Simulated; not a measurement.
## Si: the effect of functional

Si:

```
Si
1.0
    -1.61600    1.61600    1.31147
     1.61600   -1.61600    1.31147
     1.61600    1.61600   -1.31147
Si
1
Direct
  0.00000 0.00000 0.00000
```

This isn't the form of Si at room conditions, which is diamond.

The cell isn't the ideal one: volume scaled by 0.98.

Alike in all runs:

```yaml
Program: an electronic-structure code
Task: single point
Potentials_or_basis: all-electron LAPW, scalar-relativistic
Basis_error_allowed: 0.001 eV/atom
k_mesh: 13 × 13 × 13
Occupations: fermi-dirac, width 0.05 eV
Spin: no spin polarisation
```

```csv
functional,cutoff,pressure (GPa)
LDA,157 eV (chosen from the basis error),1.9
PBEsol,156 eV (chosen from the basis error),?
r2SCAN,156 eV (chosen from the basis error),1.9
```

**Question.** What does the run with functional PBEsol give?

**Answer.** Pressure 3.2 GPa.

Wall times: LDA single point, 8 s; PBEsol single point, 8.3 s; r2SCAN single point, 10 s. They ran on one thread of Arm Neoverse N1. The times give a sense of scale, and aren't a controlled comparison. The hosts were shared with other jobs. The program was a development build.
